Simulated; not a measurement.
Input and command of a calculation (plane waves; scalar-relativistic PAW potentials unless the input names others):

```yaml
crystal:
  lattice:
    - [3.3881782311, 0.0, 0.0]
    - [0.0, 11.805041263, 0.0]
    - [1.6940891156, 0.0, 2.9342484207]
  atoms:
    - { symbol: Hf, position: [0.6666666667, 0.1006042319, 0.6666666667] }
    - { symbol: Hf, position: [0.3333333333, 0.6006042319, 0.3333333333] }
    - { symbol: Hf, position: [0.6666666667, 0.3993957681, 0.6666666667] }
    - { symbol: Hf, position: [0.3333333333, 0.8993957681, 0.3333333333] }
    - { symbol: S, position: [0.0, 0.25, 0.0] }
    - { symbol: S, position: [0.0, 0.75, 0.0] }
basis:
  ecutwfc: 420
kpoints:
  mp_grid: { grid: [10, 3, 12], kspacing: 0.3 }
hamiltonian:
  xc: pbe
scf:
  occupations: { method: gaussian, width: 0.1 }
  max_iter: 50
output:
  forces: true
  eigenvalues: true
  stress: true
```

```bash
dft run input.yaml --threads 2 --pin off --max-ram 5120MiB --backend cpu --events-out ev --progress --plain --runs-dir out
```

**Question.** What will the program do with this input?

**Answer.** The program refuses it, because of a mesh typed together with a spacing (kpoints.mp_grid.kspacing: not typed → 0.3). Without that key it is accepted.

Abridged log:
```
Error: invalid value for `kpoints.mp_grid.kspacing`: mutually exclusive with `grid` — set one or the other
```